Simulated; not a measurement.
## PtSeS: stable or not

It was relaxed at this level from a Materials Project cell.

The calculation used DFT PBE, scalar-relativistic, plane waves, PAW. Cutoff 420 eV, Γ-centred 12×12×4 mesh (3-atom cell), Gaussian smearing of 0.02 eV, no spin polarisation.

```cif
data_structure
_symmetry_space_group_name_H-M 'P3m1'
_symmetry_Int_Tables_number 156
_cell_length_a 3.6644
_cell_length_b 3.6644
_cell_length_c 6.2917
_cell_angle_alpha 90.000
_cell_angle_beta 90.000
_cell_angle_gamma 120.000
_cell_volume 73.17
loop_
_atom_site_label
_atom_site_type_symbol
_atom_site_symmetry_multiplicity
_atom_site_Wyckoff_symbol
_atom_site_fract_x
_atom_site_fract_y
_atom_site_fract_z
_atom_site_occupancy
Pt1 Pt 1 b 0.33333 0.66667 0.00691 1
Se1 Se 1 a 0.00000 0.00000 0.79491 1
S1 S 1 c 0.66667 0.33333 0.19817 1
```

Energies over the elements count from the elements' standard structures at the same level, with no fitted energy shifts.

Task: These tests were run: energy against the elements; phonons on a 2×2×1 q mesh; elastic tensor. What do they show?

Result:

| test | result |
| --- | --- |
| energy against the elements | −0.372 eV/atom |
| phonons on a 2×2×1 q mesh | no imaginary mode on the mesh |
| elastic tensor | least eigenvalue 1 GPa |

It fails none of these tests. Competing phases weren't compared here.

Weakly bound directions are ill-defined at this level, which has no dispersion term. These runs have no spin–orbit coupling, which can matter for Pt. The reference forms of S and Se are held partly by dispersion forces, which this level lacks. The run for the phonons used a 12×12×4 k mesh. The run for the elastic tensor used a 12×12×4 k mesh.

Wall times, where recorded: PBE single point (3 atoms), 1.9 s; PBE cell relaxation (2 runs, 3 atoms), 18 s to 3.5 min each; PBE phonon run, 6.3 min; PBE elastic-constant run (3 atoms), 7.5 min. They ran on one thread of Intel Xeon 6975P-C (Granite Rapids). Launch command: `dft run input.yaml --threads 1 --pin off --max-ram 2560MiB --backend cpu --events-out ev --progress --plain --runs-dir out`. Each time covers all that its run computed. The hosts were shared with other jobs. The program was a development build.
